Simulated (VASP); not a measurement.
The system is ScCuO2.

```xyz
8
Lattice="3.2146 0.0000 0.0000 -1.6073 2.7839 0.0000 0.0000 0.0000 11.3857" Properties=species:S:1:pos:R:3 pbc="T T T"
Cu    1.6073    0.9280    8.5393
Cu    0.0000    1.8560    2.8464
Sc    0.0000    0.0000    0.0000
Sc    0.0000    0.0000    5.6928
O     1.6073    0.9280   10.3692
O     0.0000    1.8560    4.6763
O     1.6073    0.9280    6.7094
O     0.0000    1.8560    1.0165
```

- Program: VASP 6.6.1
- Task: single point
- Functional: PBE
- Potentials or basis: VASP PAW PBE potentials, release 64 (Cu, Sc_sv, O)
- Cutoff: 520 eV
- k mesh: 10 × 10 × 3
- Occupations: fermi-dirac, width 0.05 eV
- Spin: no spin polarisation

On this cell: pressure 4.1 GPa; largest force 0.029 eV/Å; band gap on the k mesh 2.38 eV, direct.

The same run follows on a disturbed copy (atoms moved at random, drawn with an rms of 0.05 Å):

```xyz
8
Lattice="3.2146 0.0000 0.0000 -1.6073 2.7839 0.0000 0.0000 0.0000 11.3857" Properties=species:S:1:pos:R:3 pbc="T T T"
Cu    1.6262    0.9124    8.5403
Cu    0.0150    1.8783    2.8464
Sc    0.0061   -0.0079   -0.0335
Sc   -0.0074    0.0126    5.6868
O     1.6374    0.9225   10.3146
O    -0.0035    1.8648    4.6617
O     1.6094    0.8984    6.6744
O    -0.0291    1.8822    0.9572
```

What changes?

The energy moves by +9.8 meV/atom; pressure 4.5 GPa; largest force 1.298 eV/Å; band gap on the k mesh 2.34 eV, indirect (least direct gap 2.35 eV).

Forces on the atoms (eV/Å):
```
Cu  -0.029  0.004 -1.298
Cu  -0.074 -0.024 -0.835
Sc  -0.087  0.149 -0.198
Sc   0.062 -0.179 -0.141
O   -0.216  0.080  0.908
O    0.029 -0.078  0.041
O   -0.048  0.271  0.652
O    0.363 -0.223  0.870
```

Stress tensor (GPa, compression positive):
```
 4.67 -0.37  0.73
-0.37  3.86  0.08
 0.73  0.08  5.00
```

Caveats: an odd mesh through Γ misses points on the zone boundary, where band edges often lie.

Run times: of two timed runs behind this (PBE single point; inputs of 8 atoms), the shorter took 2.4 min of wall time and the longer 12 min, on one MPI rank of Intel Xeon Platinum 8488C (Sapphire Rapids). Launch command: `mpirun -np 1 vasp_std > vasp.out`. The hosts were shared with other jobs.
